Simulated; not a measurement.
## Relaxing Y3Al2

Theory: DFT PBE, scalar-relativistic, plane waves, PAW.

The start is a database structure of Y3Al2, space group P4_2/mnm (No. 136).

The final relaxation ran on this input, with the default PAW datasets:

```yaml
crystal:
  lattice:
    - [8.23629282, 0.0, 0.0]
    - [0.0, 8.23629282, 0.0]
    - [0.0, 0.0, 7.67811717]
  atoms:
    - { symbol: "Y", position: [0.5, 0.0, 0.25] }
    - { symbol: "Y", position: [0.5, 0.0, 0.75] }
    - { symbol: "Y", position: [0.0, 0.5, 0.25] }
    - { symbol: "Y", position: [0.0, 0.5, 0.75] }
    - { symbol: "Y", position: [0.84690466, 0.84690466, 0.0] }
    - { symbol: "Y", position: [0.65309534, 0.34690465, 0.5] }
    - { symbol: "Y", position: [0.34690465, 0.65309534, 0.5] }
    - { symbol: "Y", position: [0.15309534, 0.15309534, 0.0] }
    - { symbol: "Y", position: [0.70056446, 0.29943554, 0.0] }
    - { symbol: "Y", position: [0.20056446, 0.20056446, 0.5] }
    - { symbol: "Y", position: [0.79943554, 0.79943554, 0.5] }
    - { symbol: "Y", position: [0.29943554, 0.70056446, 0.0] }
    - { symbol: Al, position: [0.61801186, 0.61801186, 0.19748128] }
    - { symbol: Al, position: [0.88198814, 0.11801186, 0.69748128] }
    - { symbol: Al, position: [0.11801186, 0.88198814, 0.69748128] }
    - { symbol: Al, position: [0.38198814, 0.38198814, 0.19748128] }
    - { symbol: Al, position: [0.11801186, 0.88198814, 0.30251872] }
    - { symbol: Al, position: [0.88198814, 0.11801186, 0.30251872] }
    - { symbol: Al, position: [0.61801186, 0.61801186, 0.80251872] }
    - { symbol: Al, position: [0.38198814, 0.38198814, 0.80251872] }
basis:
  ecutwfc: 420
kpoints:
  mp_grid: { grid: [6, 6, 6] }
hamiltonian:
  xc: pbe
scf:
  occupations: { method: gaussian, width: 0.1 }
output:
  forces: true
  stress: true
  eigenvalues: true
relax:
  adjacent_minimum: "off"
  f_tol: 0.01
  max_steps: 80
  cell: { stress_tol: 0.05 }
```

Launched as:

```bash
dft run input.yaml --threads 1 --pin off --max-ram 2560MiB --backend cpu --events-out ev --progress --plain --runs-dir out
```

Time: 7.4 min on 1 thread of Arm Neoverse V2, on a shared host, peak memory 1.6 GiB.

The program printed at the end:

```
SCF converged after 4 iterations
Free energy (F): -50491.296148 eV
Harris-Foulkes:  -50491.296148 eV  (|F-HF|=2.91e-11)
Internal energy: -50491.189622 eV  (E = F + TS)
E sigma→0 (E₀):  -50491.242885 eV
Entropy (-TS):   -0.106526 eV (-5.326 meV/atom)
Fermi energy:    8.847802 eV
--- Per-component energies (eV) ---
  E_band       = -1393.379739
  E_kinetic    = 3831.798375
  E_local      = -7775.623847  (includes V_loc(G=0)·N_el)
  E_nonlocal   = 682.376209
  E_hartree    = 2575.173097
  E_xc         = -2392.768275
  E_vxc        = -2613.562746  (∫ρ·V_xc dr)
  E_paw        = -37643.786854  (= ΣΔE_a)
  E_vpaw       = -668.714001  (= ΣTr[D̂ρ^β])
  E_aug_tail   = 0.000021  (compensation charges beyond the density's cutoff)
  E_ewald      = -9768.358349
  E_smearing   = -0.106526  (= −TS)
  E_closure    = 0.000000  (closes the sum)
  Σ components = -50491.296148   (vs F -50491.296148, Δ=0.00e0)
--- Forces (eV/Å), atoms counted from 1 ---
  atom   1  Y      0.00000000     0.00000000     0.00000000
  atom   2  Y      0.00000000     0.00000000     0.00000000
  atom   3  Y      0.00000000     0.00000000     0.00000000
  atom   4  Y      0.00000000     0.00000000     0.00000000
  atom   5  Y     -0.00241196    -0.00241196     0.00000000
  atom   6  Y      0.00241196    -0.00241196     0.00000000
  atom   7  Y     -0.00241196     0.00241196     0.00000000
  atom   8  Y      0.00241196     0.00241196     0.00000000
  atom   9  Y      0.00507254    -0.00507254     0.00000000
  atom  10  Y      0.00507254     0.00507254     0.00000000
  atom  11  Y     -0.00507254    -0.00507254     0.00000000
  atom  12  Y     -0.00507254     0.00507254     0.00000000
  atom  13  Al     0.00048763     0.00048763    -0.00192090
  atom  14  Al    -0.00048763     0.00048763    -0.00192090
  atom  15  Al     0.00048763    -0.00048763    -0.00192090
  atom  16  Al    -0.00048763    -0.00048763    -0.00192090
  atom  17  Al     0.00048763    -0.00048763     0.00192090
  atom  18  Al    -0.00048763     0.00048763     0.00192090
  atom  19  Al     0.00048763     0.00048763     0.00192090
  atom  20  Al    -0.00048763    -0.00048763     0.00192090
  max |Σ_I F_I| component: 6.94e-18 eV/Å
--- Stress (GPa, compression-positive) ---
       -0.030638       0.000000       0.000000
        0.000000      -0.030638       0.000000
        0.000000       0.000000      -0.027489
  P = ⅓ Tr σ = -0.0296 GPa (-0.296 kbar)
--- Relaxed structure (3 steps of the walk, 3 accepted, 1 SCFs on fresh bases) ---
  F+E_penalty+E_count = -50491.29614778 eV   max|allowed force component| = 5.073e-3 eV/Å   (the final SCF, on the basis selected at the relaxed cell)
  cell:  # Å, volume = 519.7466 Å³
    - [8.253236, 0.0, 0.0]
    - [0.000000, 8.253236, 0.0]
    - [0.0, 0.0, 7.630327]
  atoms:
    - { symbol: Y, position: [0.500000, 0.000000, 0.250000] }
    - { symbol: Y, position: [0.500000, 0.000000, 0.750000] }
    - { symbol: Y, position: [0.000000, 0.500000, 0.250000] }
    - { symbol: Y, position: [0.000000, 0.500000, 0.750000] }
    - { symbol: Y, position: [0.847953, 0.847953, 0.000000] }
    - { symbol: Y, position: [0.652047, 0.347953, 0.500000] }
    - { symbol: Y, position: [0.347953, 0.652047, 0.500000] }
    - { symbol: Y, position: [0.152047, 0.152047, 0.000000] }
    - { symbol: Y, position: [0.700242, 0.299758, 0.000000] }
    - { symbol: Y, position: [0.200242, 0.200242, 0.500000] }
    - { symbol: Y, position: [0.799758, 0.799758, 0.500000] }
    - { symbol: Y, position: [0.299758, 0.700242, 0.000000] }
    - { symbol: Al, position: [0.619013, 0.619013, 0.197858] }
    - { symbol: Al, position: [0.880987, 0.119013, 0.697858] }
    - { symbol: Al, position: [0.119013, 0.880987, 0.697858] }
    - { symbol: Al, position: [0.380987, 0.380987, 0.197858] }
    - { symbol: Al, position: [0.119013, 0.880987, 0.302142] }
    - { symbol: Al, position: [0.880987, 0.119013, 0.302142] }
    - { symbol: Al, position: [0.619013, 0.619013, 0.802142] }
    - { symbol: Al, position: [0.380987, 0.380987, 0.802142] }
```

Total energies depend on the potentials used, so only differences within one code and one set of settings carry meaning.

The result has space group P4_2/mnm (No. 136). Y on Wyckoff site d (4 atoms of the primitive cell) is coordinated by 4 Al at 3.32 Å and 10 Y at 3.53–3.82 Å; around Y on Wyckoff site f (4 atoms of the primitive cell) lie 6 Al at 3.07–3.22 Å and 9 Y at 3.55–3.92 Å; Y on Wyckoff site g (4 atoms of the primitive cell) is coordinated by 6 Al at 3.11–3.12 Å, 4 Y at 3.53 Å and 4 Y at 3.86–3.92 Å; Al is coordinated by 1 Al at 2.78 Å, 1 Al at 3.02 Å and 8 Y at 3.07–3.32 Å.

Against the elements it lies at -0.36 eV/atom. The zero of energy is the elements' standard structures at the same level; no fitted shifts are applied.

For metals, differences of a few meV/atom aren't resolved.

A structure relaxed within its symmetry needn't be a true minimum.